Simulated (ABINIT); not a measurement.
Input of an ABINIT 10.8.3 (patched build) run:

The input run.abi:

```
# Pseudopotentials
pp_dirpath "./"
pseudos "Ir.upf, Al.upf"

# Structure
acell 2.99455485 2.99455485 2.99455485 Angstrom
rprim
     1.0000000000     0.0000000000     0.0000000000
     0.0000000000     1.0000000000     0.0000000000
     0.0000000000     0.0000000000     1.0000000000
ntypat 2
znucl 77 13
natom 2
typat 1 2
xcart
     1.4972774250     1.4972774250     1.4972774250
     0.0000000000     0.0000000000     0.0000000000 Angstrom

# Plane-wave basis
ecut 707.496042 eV

# k points
kptopt 1
ngkpt 7 7 7
nshiftk 1
shiftk 0.0 0.0 0.0

# Exchange and correlation
ixc 7

# Bands and occupations
nband 14
occopt 3
tsmear 0.00183747

# SCF cycle
nstep 100
tolvrs 1.0e-10

# Output
iomode 3
prtwf 0
prtden 0
prteig 0
prtebands 0
```

Potentials or basis: PseudoDojo NC SR LDA v0.4.1 standard.

The run is started by

```console
$ abinit run.abi > log 2>&1
```

(1) Predict the band gap on the k mesh.

Answers

(1) none (metal or under the smearing width).

Time and hardware: the LDA single point behind this (2 atoms in its input) took 9.7 s (wall time) on one thread of Arm Neoverse V1. The host was shared with other jobs, which can slow a run.
